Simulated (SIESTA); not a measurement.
SiO2: equation of state with LDA

The system is SiO2.

```xyz
9
Lattice="5.0611 0.0000 0.0000 -2.5305 4.3830 0.0000 0.0000 0.0000 5.5405" Properties=species:S:1:pos:R:3 pbc="T T T"
Si    2.5305    0.0000    0.0000
Si    1.2653    2.1915    1.8468
Si   -1.2653    2.1915    3.6937
O     1.5838    0.9144    0.9234
O     3.4773    0.9144    4.6171
O     0.0000    1.8288    2.7703
O     0.9467    3.4686    0.9234
O    -0.9467    3.4686    4.6171
O     2.5305    2.5542    2.7703
```

The cell comes from a database or a generator and needn't be the stable form of this composition.

| Quantity | Value |
| --- | --- |
| Program | SIESTA 5.4.2 |
| Task | equation of state |
| Functional | LDA |
| Potentials or basis | PseudoDojo 0.4 standard (LDA files) |
| Basis | DZP (energy shift 0.003 Ry) |
| Grid cutoff | 800 Ry |
| Energy shift | 0.003 Ry |
| k mesh | 4 × 4 × 4 |
| Occupations | fermi-dirac, width 0.05 eV |
| Spin | no spin polarisation |

| Quantity | Value |
| --- | --- |
| Equilibrium volume | 13.63 Å³/atom |
| Bulk modulus at fixed shape and positions | 176 GPa |
| Pressure derivative of the bulk modulus | 4.0 |

Energy against volume, from the lowest point:
```tsv
volume (Å³/atom)	energy (meV/atom)
12.837	27.79
13.110	11.48
13.383	2.45
13.656	0.00
13.929	3.52
14.202	12.41
14.475	26.19
```

All runs of the series together: 11 min on 1 thread of Arm Neoverse V1, on a shared host.

Caveat: the cell was scaled at fixed shape and fractional positions, which overstates the stiffness of a crystal with free parameters, most of all of layers and chains; the basis of atomic orbitals isn't converged, which shifts pressures, moduli and gaps.
